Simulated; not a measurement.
Runs of the program on NiSe (Sederholmite). The structure is hexagonal, space group P6_3/mmc (No. 194). The conventional cell has a = 3.661 Å, b = 3.661 Å, c = 5.356 Å, α = 90.00°, β = 90.00°, γ = 120.00°. Se (site symmetry -6m2) has 6 Ni at 2.50 Å as nearest neighbours. Ni (site symmetry -3m) is surrounded by 6 Se at 2.50 Å and 2 Ni at 2.68 Å.

```csv
level,pressure (GPa),moment (μB),relaxed volume (Å³/atom)
revPBE+D4,0.0,0.00,(b)
revPBE+D3(BJ),0.0,0.00,14.77
RPBE+D3(BJ),0.0,0.00,(a)
PBEsol+D4,0.0,0.00,14.49
RPBE+D4,0.0,0.00,14.88
PBEsol+D3(BJ),0.0,0.00,14.31
```

Alike in all rows: task relaxation of cell and atoms; potentials or basis built-in PAW; spin collinear, ferromagnetic start; cell relaxed; k mesh 8 × 8 × 5; cutoff (eV) 420; smearing fermi-dirac 0.05 eV.

**Question.** Fill in the values left out.

**Answer.** (a) 13.37; (b) 14.90.

Caveats: the plane-wave basis is chosen anew once the cell has moved, so the energies of steps on either side of that aren't comparable; the PAW data sets come from PBE, with cores solved anew for the run's functional, which leaves a small shift of forces and pressure; the starting moments weren't kept; the volume moved by -14 % from the deposited cell, more than functionals usually miss (some runs); pairwise dispersion overbinds metals, which lowers pressure and volume (some runs).

Runs at the PBE level aren't shown here.

Run times: 6 timed runs behind this (inputs of 4 atoms) needed 14 to 22 s of wall time each (median 17 s), on 2 threads of Intel Xeon 6975P-C (Granite Rapids) or Intel Xeon Platinum 8488C (Sapphire Rapids). Among them: revPBE+D3(BJ) cell relaxation, 14 s; RPBE+D3(BJ) cell relaxation, 22 s. This isn't a like-for-like benchmark. The hosts were shared, so the times are rough. The program was a development build.
